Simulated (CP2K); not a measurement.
# LaBiS2O (P4/nmm) in CP2K: notebook

The runs below take LaBiS2O through relaxation of cell and atoms, with PBE, PBEsol.

Program: CP2K 2026.2. These are calculated values, not measurements. Logs are shortened: lines on timing, memory, paths and dates and some standing lists are left out, and cuts for length are marked.

**1. The crystal as given**

It takes space group P4/nmm (No. 129, tetragonal). Conventional cell: a = 4.055 Å, b = 4.055 Å, c = 14.173 Å, α = 90.00°, β = 90.00°, γ = 90.00°. Bi (site symmetry 4mm) has 5 S at 2.52 to 2.88 Å as nearest neighbours. Around La (site symmetry 4mm) lie 4 O at 2.38 Å. Around S (site symmetry 4mm) lie 1 Bi at 2.52 Å. Around S (site symmetry 4mm) lie 4 Bi at 2.88 Å. O (site symmetry -4m2) is surrounded by 4 La at 2.38 Å.

The cell is a database's computed one.

**2. Relaxation of cell and atoms, PBE**

File labis2o_vcrelax.inp:

```
&GLOBAL
  PROJECT labis2o_vcrelax
  RUN_TYPE CELL_OPT
  PRINT_LEVEL LOW
&END GLOBAL
&FORCE_EVAL
  METHOD QS
  STRESS_TENSOR ANALYTICAL
  &DFT
    BASIS_SET_FILE_NAME BASIS_MOLOPT_UZH
    BASIS_SET_FILE_NAME BASIS_MOLOPT_UCL
    POTENTIAL_FILE_NAME POTENTIAL_UZH
    &MGRID
      CUTOFF 600
      REL_CUTOFF 60
      NGRIDS 5
    &END MGRID
    &QS
      METHOD GPW
      EPS_DEFAULT 1.0E-10
      EXTRAPOLATION USE_PREV_P
    &END QS
    &KPOINTS
      SCHEME MONKHORST-PACK 5 5 2
      GAMMA_CENTERED T
    &END KPOINTS
    &SCF
      SCF_GUESS ATOMIC
      EPS_SCF 1.0E-6
      MAX_SCF 100
      ADDED_MOS 36
      CHOLESKY OFF
      EPS_EIGVAL 1.0E-7
      &DIAGONALIZATION ON
        ALGORITHM STANDARD
      &END DIAGONALIZATION
      &MIXING ON
        METHOD BROYDEN_MIXING
        ALPHA 0.4
        BETA 1.5
        NBUFFER 8
      &END MIXING
      &SMEAR ON
        METHOD FERMI_DIRAC
        ELECTRONIC_TEMPERATURE [K] 580.226
      &END SMEAR
    &END SCF
    &XC
      &XC_FUNCTIONAL
        &GGA_X_PBE
        &END GGA_X_PBE
        &GGA_C_PBE
        &END GGA_C_PBE
      &END XC_FUNCTIONAL
    &END XC
    &PRINT
      &KPOINTS ON
      &END KPOINTS
      &MULLIKEN ON
        &EACH
          CELL_OPT 0
        &END EACH
        ADD_LAST NUMERIC
      &END MULLIKEN
      &MO ON
        ENERGIES T
        OCCUPATION_NUMBERS T
        &EACH
          QS_SCF 0
          CELL_OPT 0
        &END EACH
        ADD_LAST NUMERIC
      &END MO
    &END PRINT
  &END DFT
  &SUBSYS
    &CELL
      A 4.0554970000 0.0000000000 0.0000000000
      B 0.0000000000 4.0554970000 0.0000000000
      C 0.0000000000 0.0000000000 14.1732650000
      PERIODIC XYZ
    &END CELL
    &COORD
      SCALED
      Bi  0.5000000000 0.0000000000 0.1322250000
      Bi  0.0000000000 0.5000000000 0.8677750000
      La  0.0000000000 0.5000000000 0.4122580000
      La  0.5000000000 0.0000000000 0.5877420000
      S   0.5000000000 0.0000000000 0.3097990000
      S   0.0000000000 0.5000000000 0.6902010000
      S   0.0000000000 0.5000000000 0.1099800000
      S   0.5000000000 0.0000000000 0.8900200000
      O   0.5000000000 0.5000000000 0.5000000000
      O   0.0000000000 0.0000000000 0.5000000000
    &END COORD
    &KIND Bi
      BASIS_SET TZVP-MOLOPT-PBE-GTH-q5
      POTENTIAL GTH-PBE-q5
    &END KIND
    &KIND La
      BASIS_SET TZVP-MOLOPT-SR-GTH-q11
      POTENTIAL GTH-PBE-q11
      POTENTIAL_FILE_NAME GTH_POTENTIALS
    &END KIND
    &KIND S
      BASIS_SET TZVP-MOLOPT-PBE-GTH-q6
      POTENTIAL GTH-PBE-q6
    &END KIND
    &KIND O
      BASIS_SET TZVP-MOLOPT-PBE-GTH-q6
      POTENTIAL GTH-PBE-q6
    &END KIND
    &PRINT
      &ATOMIC_COORDINATES ON
      &END ATOMIC_COORDINATES
      &CELL ON
      &END CELL
    &END PRINT
  &END SUBSYS
  &PRINT
    &FORCES ON
    &END FORCES
    &STRESS_TENSOR ON
    &END STRESS_TENSOR
  &END PRINT
&END FORCE_EVAL
&MOTION
  &CELL_OPT
    OPTIMIZER BFGS
    MAX_ITER 40
    MAX_FORCE [eV*angstrom^-1] 0.05
    RMS_FORCE [eV*angstrom^-1] 0.05
    MAX_DR 1.0E-2
    RMS_DR 1.0E-2
    EXTERNAL_PRESSURE [bar] 0.0
    PRESSURE_TOLERANCE [bar] 200
    KEEP_SPACE_GROUP T
  &END CELL_OPT
  &PRINT
    &TRAJECTORY ON
    &END TRAJECTORY
    &CELL ON
    &END CELL
    &FORCES ON
    &END FORCES
    &STRESS ON
    &END STRESS
    &RESTART OFF
    &END RESTART
    &RESTART_HISTORY OFF
    &END RESTART_HISTORY
  &END PRINT
&END MOTION
```

Potentials or basis: POTENTIAL_UZH Bi GTH-PBE-q5, S GTH-PBE-q6, O GTH-PBE-q6; GTH_POTENTIALS La GTH-PBE-q11; TZVP-MOLOPT-PBE-GTH, TZVP-MOLOPT-SR-GTH basis.

Command:

```bash
$ OMP_NUM_THREADS=1 cp2k.psmp -i labis2o_vcrelax.inp -o labis2o_vcrelax.out
```

labis2o_vcrelax.out:

```text

 CP2K| version string:                                       CP2K version 2026.2
 CP2K| Input file name                                       labis2o_vcrelax.inp

 GLOBAL| Force Environment number                                              1
 GLOBAL| Basis set file name                                    BASIS_MOLOPT_UZH
 GLOBAL| Potential file name                                       POTENTIAL_UZH
 GLOBAL| MM Potential file name                                     MM_POTENTIAL
 GLOBAL| Coordinate file name                                      __STD_INPUT__
 GLOBAL| Method name                                                        CP2K
 GLOBAL| Project name                                            labis2o_vcrelax
 GLOBAL| Run type                                                       CELL_OPT
 GLOBAL| FFT library                                                       FFTW3
 GLOBAL| Diagonalization library                                       ScaLAPACK
 GLOBAL| Cholesky decomposition library                                ScaLAPACK
 GLOBAL| DGEMM library                                                      BLAS
 GLOBAL| Direct generalized diagonalization requested                          F
 GLOBAL| Matrix multiplication library                                 ScaLAPACK
 GLOBAL| Global print level                                                  LOW
 GLOBAL| Total number of message passing processes                             1
 GLOBAL| Number of threads for this process                                    1
 GLOBAL| CPU model name                                                  UNKNOWN

 CELL| Volume [angstrom^3]:                                           233.108482
 CELL| Vector a [angstrom]:       4.055     0.000     0.000   |a| =     4.055497
 CELL| Vector b [angstrom]:       0.000     4.055     0.000   |b| =     4.055497
 CELL| Vector c [angstrom]:       0.000     0.000    14.173   |c| =    14.173265
 CELL| Angle (b,c), alpha [degree]:                                    90.000000
 CELL| Angle (a,c), beta  [degree]:                                    90.000000
 CELL| Angle (a,b), gamma [degree]:                                    90.000000
 CELL| Numerically orthorhombic:                                             YES
 CELL| Periodicity                                                           XYZ

 CELL_REF| Volume [angstrom^3]:                                       233.108482
 CELL_REF| Vector a [angstrom     4.055     0.000     0.000   |a| =     4.055497
 CELL_REF| Vector b [angstrom     0.000     4.055     0.000   |b| =     4.055497
 CELL_REF| Vector c [angstrom     0.000     0.000    14.173   |c| =    14.173265
 CELL_REF| Angle (b,c), alpha [degree]:                                90.000000
 CELL_REF| Angle (a,c), beta  [degree]:                                90.000000
 CELL_REF| Angle (a,b), gamma [degree]:                                90.000000
 CELL_REF| Numerically orthorhombic:                                         YES
 CELL_REF| Periodicity                                                       XYZ

[... 8 lines left out ...]
 TOTAL NUMBERS AND MAXIMUM NUMBERS

  Total number of            - Atomic kinds:                                   4
                             - Atoms:                                         10
                             - Shell sets:                                    10
                             - Shells:                                        78
                             - Primitive Cartesian functions:                 50
                             - Cartesian basis functions:                    226
                             - Spherical basis functions:                    206

  Maximum angular momentum of- Orbital basis functions:                        3
                             - Local part of the GTH pseudopotential:          2
                             - Non-local part of the GTH pseudopotential:      4

 MODULE QUICKSTEP: ATOMIC COORDINATES IN ANGSTROM

[... 35 lines left out ...]
     2 Broy./Diag. 0.40E+00    4.6     0.00024444      -147.7345793983 -2.98E-03
     3 Broy./Diag. 0.40E+00    4.7     0.00036784      -147.7316599235  2.92E-03
     4 Broy./Diag. 0.40E+00    4.6     0.00012615      -147.7303492685  1.31E-03
     5 Broy./Diag. 0.40E+00    4.6     0.00013072      -147.7305735407 -2.24E-04
     6 Broy./Diag. 0.40E+00    4.5     0.00003216      -147.7305553761  1.82E-05
     7 Broy./Diag. 0.40E+00    4.6     0.00004456      -147.7307204555 -1.65E-04
     8 Broy./Diag. 0.40E+00    4.6     0.00001181      -147.7307823468 -6.19E-05
     9 Broy./Diag. 0.40E+00    4.6     0.00001252      -147.7307836301 -1.28E-06
    10 Broy./Diag. 0.40E+00    4.7     0.00000283      -147.7307522667  3.14E-05
    11 Broy./Diag. 0.40E+00    4.7     0.00000571      -147.7307079748  4.43E-05
    12 Broy./Diag. 0.40E+00    4.7     0.00000397      -147.7306852619  2.27E-05
[... 522 lines left out ...]
 OPT|
 OPT| RMS step size                                                 0.0003254343
 OPT| Convergence limit for RMS step size                           0.0100000000
 OPT| RMS step size is converged                                             YES
 OPT|
 OPT| Maximum gradient                                              0.0003243570
 OPT| Convergence limit for maximum gradient                        0.0009723453
 OPT| Maximum gradient is converged                                          YES
 OPT|
 OPT| RMS gradient                                                  0.0001136504
 OPT| Convergence limit for RMS gradient                            0.0009723453
 OPT| RMS gradient is converged                                              YES
 OPT|
 OPT| Pressure deviation [bar]                                     49.4126038694
 OPT| Pressure tolerance [bar]                                    200.0000000000
 OPT| Pressure is converged                                                  YES
 OPT| **************************************************************************

 *******************************************************************************
 ***                    GEOMETRY OPTIMIZATION COMPLETED                      ***
 *******************************************************************************

 write_final_structure: Optimization converged, writing XYZ file gladly:
  labis2o_vcrelax-FINAL-1_13.xyz

 write_final_structure: Optimization converged, writing CIF file gladly:
  labis2o_vcrelax-FINAL-1_13.cif

 write_final_structure: Done!

                    Reevaluating energy at the minimum

 CELL| Volume [angstrom^3]:                                           235.818856
 CELL| Vector a [angstrom]:       4.079     0.000     0.000   |a| =     4.078652
 CELL| Vector b [angstrom]:       0.000     4.079     0.000   |b| =     4.078652
 CELL| Vector c [angstrom]:       0.000     0.000    14.176   |c| =    14.175723
 CELL| Angle (b,c), alpha [degree]:                                    90.000000
 CELL| Angle (a,c), beta  [degree]:                                    90.000000
 CELL| Angle (a,b), gamma [degree]:                                    90.000000
 CELL| Numerically orthorhombic:                                             YES
 CELL| Periodicity                                                           XYZ
[... 1095 lines left out ...]
 MO|     69               0.527747              14.360724               0.000000
 MO|     70               0.545821              14.852552               0.000000
 MO| Sum:                                                              68.000000
 MO| E(Fermi):            0.201734 a.u.          5.489448 eV

 [... the levels of further k-points ...]

 !-----------------------------------------------------------------------------!
                     Mulliken Population Analysis

 #  Atom  Element  Kind  Atomic population                           Net charge
       1     Bi       1          4.123444                              0.876556
       2     Bi       1          4.123443                              0.876557
       3     La       2          9.211332                              1.788668
       4     La       2          9.211332                              1.788668
       5     S        3          6.797137                             -0.797137
       6     S        3          6.797137                             -0.797137
       7     S        3          6.776566                             -0.776566
       8     S        3          6.776566                             -0.776566
       9     O        4          7.091521                             -1.091521
      10     O        4          7.091521                             -1.091521
 # Total charge                             68.000000                 -0.000000

 !-----------------------------------------------------------------------------!

 ENERGY| Total FORCE_EVAL ( QS ) energy [hartree]           -147.730691993300525
```

It took 26 min on 1 thread of Arm Neoverse V2, shared host; peak memory 1.3 GiB.

What came out:

- Free energy: -4019.9566 eV
- Relaxed volume: 23.58 Å³/atom
- Relaxed cell: a = 4.079 Å, b = 4.079 Å, c = 14.176 Å, α = 90.00°, β = 90.00°, γ = 90.00°
- Space group after relaxing (to 0.05 Å): P4/nmm (No. 129)
- Energy gained by relaxing: 2.7 meV/atom
- Ionic steps: 15
- Pressure after relaxing: 0.0 GPa
- Largest force after relaxing: 0.017 eV/Å
- Band gap on the k mesh: 1.14 eV, indirect (least direct gap 1.34 eV)
- Mulliken charges: Bi +0.88; La +1.79; S -0.80, -0.78; O -1.09 e

Forces on the atoms (eV/Å):
```
Bi   0.000  0.000 -0.013
Bi   0.000  0.000  0.013
La   0.000  0.000  0.008
La   0.000  0.000 -0.008
S    0.000  0.000 -0.017
S    0.000  0.000  0.017
S    0.000  0.000  0.007
S    0.000  0.000 -0.007
O    0.011  0.011  0.002
O   -0.011 -0.011  0.001
```

Step by step:
| step | energy change (eV) | largest force (eV/Å) | volume (Å³) |
| --- | --- | --- | --- |
| 1 | 0.0000 | 0.3885 | 233.11 |
| 2 | -0.0090 | 0.2774 | 233.79 |
| 3 | -0.0201 | 0.0926 | 235.90 |
| 4 | -0.0203 | 0.0904 | 236.03 |
| 5 | -0.0218 | 0.0750 | 236.62 |
| 6 | -0.0229 | 0.0606 | 236.91 |
| 7 | -0.0239 | 0.0655 | 236.92 |
| 8 | -0.0246 | 0.1081 | 236.71 |
| 9 | -0.0254 | 0.1317 | 236.32 |
| 10 | -0.0264 | 0.1124 | 235.87 |
| 11 | -0.0270 | 0.0514 | 235.63 |
| 12 | -0.0272 | 0.0169 | 235.69 |
| 13 | -0.0273 | 0.0384 | 235.77 |
| 14 | -0.0273 | 0.0167 | 235.82 |
| 15 | -0.0272 | 0.0167 | 235.82 |

Final structure:
```cif
data_structure
_symmetry_space_group_name_H-M 'P 1'
_symmetry_Int_Tables_number 1
_cell_length_a 4.0787
_cell_length_b 4.0787
_cell_length_c 14.1757
_cell_angle_alpha 90.000
_cell_angle_beta 90.000
_cell_angle_gamma 90.000
_cell_volume 235.82
loop_
_atom_site_label
_atom_site_type_symbol
_atom_site_fract_x
_atom_site_fract_y
_atom_site_fract_z
_atom_site_occupancy
Bi1 Bi 0.50000 0.00000 0.13048 1
Bi2 Bi 0.00000 0.50000 0.86952 1
La1 La 0.00000 0.50000 0.41126 1
La2 La 0.50000 0.00000 0.58874 1
S1 S 0.50000 0.00000 0.30919 1
S2 S 0.00000 0.50000 0.69081 1
S3 S 0.00000 0.50000 0.10494 1
S4 S 0.50000 0.00000 0.89506 1
O1 O 0.50000 0.50000 0.50000 1
O2 O 0.00000 0.00000 0.50000 1
```

Levels at points of the mesh, in eV from the valence-band top:
| k point | band 31 | band 32 | band 33 | band 34 | band 35 | band 36 | band 37 | band 38 |
| --- | --- | --- | --- | --- | --- | --- | --- | --- |
| (0.00, 0.00, 0.00) | -0.41 | -0.41 | 0.00 | 0.00 | 3.72 | 3.88 | 3.99 | 4.57 |
| (0.00, 0.00, 0.50) | -0.39 | -0.39 | -0.02 | -0.02 | 3.50 | 3.79 | 3.90 | 4.54 |

Caveat: Mulliken charges move with the basis; spin-orbit coupling is left out, which as a rule narrows the gap of such compounds by several tenths of an eV; an odd mesh through Γ misses points on the zone boundary, where band edges often lie; the basis of atomic orbitals isn't converged, which shifts pressures, moduli and gaps.

**3. Relaxation of cell and atoms, PBEsol**

Changes to labis2o_vcrelax.inp since step 2:

```diff
@@ -15,3 +15,3 @@
       REL_CUTOFF 60
-      NGRIDS 5
+      NGRIDS 4
     &END MGRID
@@ -49,6 +49,6 @@
       &XC_FUNCTIONAL
-        &GGA_X_PBE
-        &END GGA_X_PBE
-        &GGA_C_PBE
-        &END GGA_C_PBE
+        &GGA_X_PBE_SOL
+        &END GGA_X_PBE_SOL
+        &GGA_C_PBE_SOL
+        &END GGA_C_PBE_SOL
       &END XC_FUNCTIONAL
@@ -73,2 +73,15 @@
       &END MO
+      &LOWDIN ON
+        &EACH
+          CELL_OPT 0
+        &END EACH
+        ADD_LAST NUMERIC
+      &END LOWDIN
+      &HIRSHFELD ON
+        SHAPE_FUNCTION DENSITY
+        &EACH
+          CELL_OPT 0
+        &END EACH
+        ADD_LAST NUMERIC
+      &END HIRSHFELD
     &END PRINT
@@ -117,2 +130,4 @@
       &END CELL
+      &SYMMETRY ON
+      &END SYMMETRY
     &END PRINT
@@ -130,4 +145,4 @@
     MAX_ITER 40
-    MAX_FORCE [eV*angstrom^-1] 0.05
-    RMS_FORCE [eV*angstrom^-1] 0.05
+    MAX_FORCE [eV*angstrom^-1] 0.03
+    RMS_FORCE [eV*angstrom^-1] 0.03
     MAX_DR 1.0E-2
```

Potentials or basis: POTENTIAL_UZH Bi GTH-PBE-q5, S GTH-PBE-q6, O GTH-PBE-q6; GTH_POTENTIALS La GTH-PBE-q11; TZVP-MOLOPT-PBE-GTH, TZVP-MOLOPT-SR-GTH basis.

Command:

```bash
$ OMP_NUM_THREADS=1 cp2k.psmp -i labis2o_vcrelax.inp -o labis2o_vcrelax.out
```

It took 52 min on 1 thread of Arm Neoverse V2, shared host; peak memory 1.2 GiB.

Results (log left out):

```yaml
Free_energy: -4011.2081 eV
Relaxed_volume: 22.78 Å³/atom
Relaxed_cell: a = 4.043 Å, b = 4.043 Å, c = 13.933 Å, α = 90.00°, β = 90.00°, γ = 90.00°
Space_group_after_relaxing_to_0.05_Å: P4/nmm (No. 129)
Energy_gained_by_relaxing: 4.6 meV/atom
Ionic_steps: 27
Pressure_after_relaxing: 0.0 GPa
Largest_force_after_relaxing: 0.005 eV/Å
Band_gap_on_the_k_mesh: 0.99 eV, indirect (least direct gap 1.22 eV)
Mulliken_charges: Bi +0.83; La +1.69; S -0.71, -0.75; O -1.06 e
Hirshfeld_charges: Bi +0.37; La +0.37; S -0.14, -0.23; O -0.36 e
```

Forces in eV/Å, atoms in the order of the input:
```
Bi   0.000  0.000  0.005
Bi   0.000  0.000 -0.005
La   0.000  0.000  0.001
La   0.000  0.000 -0.001
S    0.000  0.000 -0.005
S    0.000  0.000  0.005
S    0.000  0.000 -0.002
S    0.000  0.000  0.002
O    0.002  0.002  0.000
O   -0.002 -0.002  0.000
```

The path:
```csv
step,energy change (eV),largest force (eV/Å),volume (Å³)
1,0.0000,0.2648,233.11
2,-0.0049,0.2058,232.72
3,-0.0172,0.1598,230.72
4,-0.0183,0.1560,230.53
5,-0.0260,0.1388,229.20
6,-0.0282,0.1629,229.06
7,-0.0310,0.1830,229.12
8,-0.0342,0.2169,229.23
9,-0.0379,0.1795,229.35
10,-0.0395,0.0978,229.35
11,-0.0400,0.0468,229.30
12,-0.0403,0.0682,229.24
13,-0.0409,0.0919,229.15
14,-0.0418,0.0991,229.04
15,-0.0429,0.0714,228.92
16,-0.0436,0.0584,228.84
17,-0.0439,0.0370,228.77
18,-0.0441,0.0342,228.66
19,-0.0442,0.0388,228.52
20,-0.0443,0.0342,228.37
21,-0.0445,0.0350,228.21
22,-0.0448,0.0390,228.01
23,-0.0453,0.0462,227.77
24,-0.0460,0.0457,227.61
25,-0.0464,0.0242,227.65
26,-0.0465,0.0055,227.77
27,-0.0465,0.0055,227.77
```

Final structure:
```xyz
10
Lattice="4.0432 0.0000 0.0000 0.0000 4.0432 0.0000 0.0000 0.0000 13.9328" Properties=species:S:1:pos:R:3 pbc="T T T"
Bi    2.0216    0.0000    1.7952
Bi    0.0000    2.0216   12.1376
La    0.0000    2.0216    5.7159
La    2.0216    0.0000    8.2169
S     2.0216    0.0000    4.3266
S     0.0000    2.0216    9.6062
S     0.0000    2.0216    1.4561
S     2.0216    0.0000   12.4767
O     2.0216    2.0216    6.9664
O     0.0000    0.0000    6.9664
```

Levels at points of the mesh, in eV from the valence-band top:
| k point | band 30 | band 31 | band 32 | band 33 | band 34 | band 35 | band 36 | band 37 | band 38 | band 39 |
| --- | --- | --- | --- | --- | --- | --- | --- | --- | --- | --- |
| (0.00, 0.00, 0.00) | -0.82 | -0.47 | -0.47 | 0.00 | 0.00 | 3.67 | 3.67 | 3.91 | 4.60 | 4.60 |
| (0.00, 0.00, 0.50) | -0.45 | -0.45 | -0.37 | -0.02 | -0.02 | 3.45 | 3.67 | 3.71 | 4.53 | 4.57 |

Caveat: Mulliken charges move with the basis; the potentials were made for another functional, which shifts forces and pressure; spin-orbit coupling is left out, which as a rule narrows the gap of such compounds by several tenths of an eV; an odd mesh through Γ misses points on the zone boundary, where band edges often lie; the basis of atomic orbitals isn't converged, which shifts pressures, moduli and gaps.
